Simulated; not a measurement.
The system is Zn2SeS.

```xyz
4
Lattice="1.9537 1.1280 6.3837 -1.9537 1.1280 6.3837 0.0000 -2.2560 6.3837" Properties=species:S:1:pos:R:3 pbc="T T T"
Se    0.0000    0.0000   11.9603
Zn    0.0000    0.0000    9.5061
Zn    0.0000    0.0000    0.0717
S     0.0000    0.0000    2.4006
```

The cell comes from a database or a generator and needn't be the stable form of this composition.

Base run:

| Property | Result |
| --- | --- |
| Program | unnamed code |
| Functional | r2SCAN |
| Potentials or basis | built-in PAW |
| Cutoff | 500 eV (not typed: the program's choice for these potentials) |
| k mesh | 5 × 5 × 5 |
| Occupations | fermi-dirac, width 0.05 eV |
| Spin | no spin polarisation |

Its results: band gap on the k mesh 2.04 eV, direct; pressure 0.1 GPa; largest force 0.022 eV/Å.

Task: After a change of settings the same cell gave: band gap on the k mesh 1.24 eV, direct; pressure -3.6 GPa; largest force 0.016 eV/Å. Which change was it?
A. functional from r2SCAN to PBEsol; cutoff from 500 eV (not typed: the program's choice for these potentials) to 420 eV (not typed: the program's choice for these potentials)
B. functional from r2SCAN to r2SCAN0
C. functional from r2SCAN to LDA; cutoff from 500 eV (not typed: the program's choice for these potentials) to 420 eV (not typed: the program's choice for these potentials)
D. functional from r2SCAN to HSE06; cutoff from 500 eV (not typed: the program's choice for these potentials) to 420 eV (not typed: the program's choice for these potentials)

Result: C.

r2SCAN gives the wider gap, since meta-GGAs in the generalised Kohn-Sham scheme recover part of the derivative discontinuity.

Caveats: odd divisions of the mesh miss points on the zone boundary, where band edges often lie, so the gap on the mesh can be too wide; the PAW data sets come from PBE, with cores solved anew for the run's functional, which leaves a small shift of forces and pressure; the density of states is complete only up to the lowest level of the last band computed.

Cost: 6 timed runs behind this (inputs of 4 atoms) took 5 to 74 s of wall time each (median 29 s), on 2 threads of Intel Xeon 6975P-C (Granite Rapids). Launch command: `dft run input.yaml --threads 2 --pin off --max-ram 5632MiB --backend cpu --events-out ev --progress --plain --runs-dir out`. The hosts were shared, and the program was a development build.
